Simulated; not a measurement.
Density of states of NbAs2 (C2/m, a = 9.375 Å, b = 3.416 Å, c = 7.841 Å, α = 90.00°, β = 119.47°, γ = 90.00°), in states per eV and primitive cell, averaged over bins of 0.5 eV. Method: DFT r2SCAN, scalar-relativistic, plane waves, PAW.

Settings: cutoff 500 eV, Γ-centred mesh 12×12×6 on the computed 6-atom cell, Gaussian smearing of 0.10 eV; no spin polarisation.

The cell is relaxed at this level. The states (both spins) are summed by tetrahedra on a 18×18×9 mesh at the self-consistent density. Energies are bin centres; the table starts no lower than −8 eV and ends at 6 eV, or lower where the solved bands end.

It is a metal at this level.

```csv
E − E_F (eV),total,Nb 4d,As 4p,As 4s,Nb 5s
-6.20,0.53,0.10,0.37,0.01,0.05
-5.70,3.11,0.63,2.20,0.07,0.14
-5.20,2.89,0.59,1.98,0.12,0.13
-4.70,2.79,0.58,1.90,0.16,0.09
-4.20,2.48,0.53,1.69,0.14,0.08
-3.70,3.29,0.84,2.09,0.18,0.12
-3.20,3.58,1.14,2.12,0.17,0.09
-2.70,4.54,1.59,2.62,0.15,0.08
-2.20,6.00,2.49,3.20,0.12,0.06
-1.70,6.30,2.79,3.20,0.09,0.05
-1.20,4.59,2.20,2.20,0.06,0.03
-0.70,3.07,1.50,1.45,0.04,0.01
-0.20,0.84,0.46,0.35,0.01,0.00
0.30,0.74,0.49,0.21,0.03,0.00
0.80,2.75,1.97,0.56,0.13,0.02
1.30,3.39,2.05,0.97,0.21,0.03
1.80,3.59,2.04,1.02,0.36,0.03
2.30,4.66,2.83,1.10,0.52,0.04
2.80,3.48,2.01,0.99,0.29,0.04
3.30,4.95,2.86,1.53,0.29,0.06
3.80,3.93,1.76,1.71,0.19,0.05
4.30,3.21,1.22,1.65,0.09,0.03
4.80,4.44,1.64,2.33,0.08,0.05
5.30,3.61,1.19,1.98,0.06,0.07
```

The columns after the total are the main Löwdin projections on the occupied valence shells of the potentials; 2 others are left out. The rest of the total lies in those, in shells that are empty in the free atom, which aren't projected, and between the atoms.

Cost: 1 run of about 8.1 core-minutes, on Intel Xeon 6975P-C (Granite Rapids) (shared hosts).